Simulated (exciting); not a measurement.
# TePd (P6_3/mmc) in exciting: single point with PBE

Aim: the single point of TePd with PBE.

Everything below comes from runs of exciting sodium. Logs are shortened: lines on timing, memory, paths and dates and some standing lists are left out, and cuts for length are marked.

### Step 1. Starting point

Symmetry: P6_3/mmc, No. 194, hexagonal system. The conventional cell has a = 4.152 Å, b = 4.152 Å, c = 5.672 Å, α = 90.00°, β = 90.00°, γ = 120.00°. Around Te (site symmetry -6m2) lie 6 Pd at 2.79 Å. Pd (site symmetry -3m) has 6 Te at 2.79 Å and 2 Pd at 2.84 Å as nearest neighbours.

### Step 2. Single point, PBE

input.xml reads:

```xml
<input>
  <title>TePd</title>
  <structure speciespath="./" tshift="false">
    <crystal scale="1">
      <basevect>7.846331842059 0.000000000000 0.000000000000</basevect>
      <basevect>-3.923165921029 6.795122701834 0.000000000000</basevect>
      <basevect>0.000000000000 0.000000000000 10.718337606265</basevect>
    </crystal>
    <species speciesfile="Te.xml" rmt="2.3">
      <atom coord="0.666666666700 0.333333333300 0.750000000000"/>
      <atom coord="0.333333333300 0.666666666700 0.250000000000"/>
    </species>
    <species speciesfile="Pd.xml" rmt="2.3">
      <atom coord="0.000000000000 0.000000000000 0.500000000000"/>
      <atom coord="0.000000000000 0.000000000000 0.000000000000"/>
    </species>
  </structure>
  <groundstate do="fromscratch" ngridk="7 7 5" rgkmax="9" gmaxvr="14" lmaxapw="10" lmaxmat="10" lmaxvr="8" xctype="GGA_PBE" stype="Gaussian" swidth="0.00040424" nempty="22" ValenceRelativity="iora*" epsengy="1e-05" epspot="1e-05" maxscl="60" tforce="true" outputlevel="normal"/>
</input>
```

Potentials or basis: all-electron LAPW+lo, shipped species files, valence relativity iora*.

Started as:

```bash
$ OMP_NUM_THREADS=1 exciting_smp
```

INFO.OUT:

```text
================================================================================
EXCITING SODIUM started
[... 10 lines left out ...]

 Lattice vectors (cartesian) :
      7.8463318421      0.0000000000      0.0000000000
     -3.9231659210      6.7951227018      0.0000000000
      0.0000000000      0.0000000000     10.7183376063

 Reciprocal lattice vectors (cartesian) :
      0.8007799611      0.4623305261     -0.0000000000
      0.0000000000      0.9246610522      0.0000000000
      0.0000000000     -0.0000000000      0.5862089382

 Unit cell volume                           :     571.4673298581
 Brillouin zone volume                      :       0.4340584325

 Species :    1 (Te)
     parameters loaded from                 :    Te.xml
     name                                   :    tellurium
     nuclear charge                         :     -52.00000000
     electronic charge                      :      52.00000000
     atomic mass                            :  232600.57070000
     muffin-tin radius                      :       2.30000000
     # of radial points in muffin-tin       :     400

     atomic positions (lattice) :
       1 :   0.66666667  0.33333333  0.75000000
       2 :   0.33333333  0.66666667  0.25000000

 Species :    2 (Pd)
     parameters loaded from                 :    Pd.xml
     name                                   :    palladium
     nuclear charge                         :     -46.00000000
     electronic charge                      :      46.00000000
     atomic mass                            :  193991.79260000
     muffin-tin radius                      :       2.30000000
     # of radial points in muffin-tin       :     350

     atomic positions (lattice) :
       1 :   0.00000000  0.00000000  0.50000000
       2 :   0.00000000  0.00000000  0.00000000

 Total number of atoms per unit cell        :       4

 Spin treatment                             :    spin-unpolarised

 Number of Bravais lattice symmetries       :      24
 Number of crystal symmetries               :      12

 k-point grid                               :       7    7    5
 Total number of k-points                   :      32
 k-point set is reduced with crystal symmetries

 R^MT_min * |G+k|_max (rgkmax)              :       9.00000000
 Species with R^MT_min                      :       1 (Te)
 Maximum |G+k| for APW functions            :       3.91304348
 Maximum |G| for potential and density      :      14.00000000

 G-vector grid sizes                        :      36    36    48
 Total number of G-vectors                  :   26525

 Maximum angular momentum used for
     APW functions                          :      10
     computing H and O matrix elements      :      10
     potential and density                  :       8
     inner part of muffin-tin               :       2

 Total nuclear charge                       :    -196.00000000
 Total electronic charge                    :     196.00000000
 Total core charge                          :     128.00000000
 Total valence charge                       :      68.00000000

 Number of empty states                     :      22
 Total number of valence states             :      57

 Maximum Hamiltonian size                   :     642
 Maximum number of plane-waves              :     588
 Total number of local-orbitals             :      54

 Exchange-correlation type                  :      20
     Perdew-Burke-Ernzerhof, Phys. Rev. Lett. 77, 3865 (1996)
     Generalised gradient approximation (GGA)

 Smearing scheme                            :    Gaussian
 Smearing width                             :       0.00040424

 Using multisecant Broyden potential mixing
[... 16 lines left out ...]
+ SCF iteration number :    1                                                  +
++++++++++++++++++++++++++++++++++++++++++++++++++++++++++++++++++++++++++++++++
 Total energy                               :    -23646.96426511
 _______________________________________________________________
 Fermi energy                               :         0.37110650
 Kinetic energy                             :     24942.99645734
 Coulomb energy                             :    -47950.35371323
 Exchange energy                            :      -629.02385856
 Correlation energy                         :       -10.58315066

 DOS at Fermi energy (states/Ha/cell)       :       197.60742775

 Electron charges :
     core                                   :       128.00000000
     core leakage                           :         0.00425984
     valence                                :        68.00000000
     interstitial                           :        10.29553277
     charge in muffin-tin spheres :
                  atom     1    Te          :        49.25014992
                  atom     2    Te          :        49.25014992
                  atom     3    Pd          :        43.60208360
                  atom     4    Pd          :        43.60208377
     total charge in muffin-tins            :       185.70446723
     total charge                           :       196.00000000

++++++++++++++++++++++++++++++++++++++++++++++++++++++++++++++++++++++++++++++++
+ SCF iteration number :    2                                                  +
++++++++++++++++++++++++++++++++++++++++++++++++++++++++++++++++++++++++++++++++
 Total energy                               :    -23693.21959753
 _______________________________________________________________
 Fermi energy                               :         0.33472363
 Kinetic energy                             :     24915.89753092
 Coulomb energy                             :    -47968.02436551
 Exchange energy                            :      -630.49936478
 Correlation energy                         :       -10.59339816

 DOS at Fermi energy (states/Ha/cell)       :       482.32426747

 Electron charges :
     core                                   :       128.00000000
     core leakage                           :         0.00429655
     valence                                :        68.00000000
     interstitial                           :         9.28216043
     charge in muffin-tin spheres :
                  atom     1    Te          :        48.87488843
                  atom     2    Te          :        48.87488843
                  atom     3    Pd          :        44.48402950
                  atom     4    Pd          :        44.48403322
     total charge in muffin-tins            :       186.71783957
     total charge                           :       196.00000000
[... 440 lines left out ...]
++++++++++++++++++++++++++++++++++++++++++++++++++++++++++++++++++++++++++++++++
+ SCF iteration number :   17                                                  +
++++++++++++++++++++++++++++++++++++++++++++++++++++++++++++++++++++++++++++++++
 Total energy                               :    -23687.96465184
 _______________________________________________________________
 Fermi energy                               :         0.32948357
 Kinetic energy                             :     24916.61445992
 Coulomb energy                             :    -47963.71597926
 Exchange energy                            :      -630.27221309
 Correlation energy                         :       -10.59091940

 DOS at Fermi energy (states/Ha/cell)       :       220.61183627

 Electron charges :
     core                                   :       128.00000000
     core leakage                           :         0.00421987
     valence                                :        68.00000000
     interstitial                           :         9.38353021
     charge in muffin-tin spheres :
                  atom     1    Te          :        48.97466415
                  atom     2    Te          :        48.97466415
                  atom     3    Pd          :        44.33356851
                  atom     4    Pd          :        44.33357299
     total charge in muffin-tins            :       186.61646979
     total charge                           :       196.00000000

 RMS change in effective potential (target) :  0.494015E-08  ( 0.100000E-04)
 Absolute change in total energy   (target) :  0.336740E-05  ( 0.100000E-04)
 Charge distance                   (target) :  0.238166E-08  ( 0.100000E-04)
 Abs. change in max-nonIBS-force   (target) :  0.353810E-06  ( 0.500000E-04)

++++++++++++++++++++++++++++++++++++++++++++++++++++++++++++++++++++++++++++++++
| Convergency criteria checked for the last 2 iterations                       +
| Convergence targets achieved. Performing final SCF iteration                 +
++++++++++++++++++++++++++++++++++++++++++++++++++++++++++++++++++++++++++++++++
 Total energy                               :    -23687.96465070
 _______________________________________________________________
 Fermi energy                               :         0.32948358
 Kinetic energy                             :     24916.61446057
 Coulomb energy                             :    -47963.71597882
 Exchange energy                            :      -630.27221304
 Correlation energy                         :       -10.59091940

 DOS at Fermi energy (states/Ha/cell)       :       220.61156979

 Electron charges :
     core                                   :       128.00000000
     core leakage                           :         0.00421987
     valence                                :        68.00000000
     interstitial                           :         9.38353025
     charge in muffin-tin spheres :
                  atom     1    Te          :        48.97466414
                  atom     2    Te          :        48.97466414
                  atom     3    Pd          :        44.33356850
                  atom     4    Pd          :        44.33357296
     total charge in muffin-tins            :       186.61646975
     total charge                           :       196.00000000

++++++++++++++++++++++++++++++++++++++++++++++++++++++++++++++++++++++++++++++++
+ Self-consistent loop stopped                                                 +
++++++++++++++++++++++++++++++++++++++++++++++++++++++++++++++++++++++++++++++++
 STATE.OUT is written

--------------------------------------------------------------------------------
- Writing atomic positions and forces                                          -
--------------------------------------------------------------------------------

 Atomic positions (lattice) :
 atom     1  Te  :     0.66666667    0.33333333    0.75000000
 atom     2  Te  :     0.33333333    0.66666667    0.25000000
 atom     3  Pd  :     0.00000000    0.00000000    0.50000000
 atom     4  Pd  :     0.00000000    0.00000000    0.00000000

 Total atomic forces including IBS (cartesian) :
 atom     1  Te  :     0.00000000   -0.00000000    0.00000352
 atom     2  Te  :    -0.00000000    0.00000000   -0.00000352
 atom     3  Pd  :    -0.00000000    0.00000000   -0.00000000
 atom     4  Pd  :     0.00000000    0.00000000    0.00000000

 Atomic force components including IBS (cartesian) :
 atom     1  Te  :    -0.00000000   -0.00000000    0.00002688   HF force
                 :    -0.00000000   -0.00000000   -0.00002222   core correction
                 :     0.00000000    0.00000000   -0.00000114   IBS correction
 atom     2  Te  :     0.00000000    0.00000000   -0.00002688   HF force
                 :     0.00000000   -0.00000000    0.00002222   core correction
                 :    -0.00000000   -0.00000000    0.00000114   IBS correction
 atom     3  Pd  :    -0.00000000    0.00000000    0.00000000   HF force
                 :    -0.00000000    0.00000000    0.00000000   core correction
                 :     0.00000000   -0.00000000   -0.00000000   IBS correction
 atom     4  Pd  :    -0.00000000   -0.00000000    0.00000000   HF force
                 :     0.00000000   -0.00000000   -0.00000000   core correction
                 :     0.00000000   -0.00000000    0.00000000   IBS correction

********************************************************************************
[... 7 lines left out ...]
| EXCITING SODIUM stopped                                                      =
================================================================================
```

It took 8.2 min on 1 thread of Arm Neoverse V1, shared host; peak memory 0.21 GiB.

Results:

| Quantity | Value |
| --- | --- |
| Free energy | -644582.3560 eV |
| Band gap on the k mesh | none (metal or under the smearing width) |
| All electrons inside the program's atomic spheres | Te 48.97; Pd 44.33 (radii Te 2.3, Pd 2.3 bohr) |

The run has no spin-orbit coupling, so splittings on Te are missing.
